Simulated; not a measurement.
Co: the effect of functional

Co:

```
CELL_PARAMETERS angstrom
2.47200 0.00000 0.00000
-1.23600 2.14081 0.00000
0.00000 0.00000 4.02114
ATOMIC_POSITIONS crystal
Co 0.66667 0.33333 0.75000
Co 0.33333 0.66667 0.25000
```

Alike in all runs:

- Program: an electronic-structure code
- Task: band structure
- Potentials or basis: all-electron LAPW, scalar-relativistic
- Cutoff: 315 eV (chosen from the basis error)
- Basis error allowed: 0.001 eV/atom
- k mesh: 12 × 12 × 7
- Occupations: fermi-dirac, width 0.05 eV
- Spin: collinear spin, ferromagnetic start
- Starting moments: [2.0, 2.0] μB

```tsv
functional	pressure (GPa)	moment (μB)
PBEsol	?	?
LDA	-14.8	3.09
r2SCAN	0.3	3.56
PBE	4.6	3.21
```

What does the run with functional PBEsol give?

Pressure -5.8 GPa; moment 3.20 μB.

Timing: 4 timed runs behind this (inputs of 2 atoms) took 19 to 34 s of wall time each, on 2 threads of Arm Neoverse V2. The hosts were shared, so the times are rough. The program was a development build.
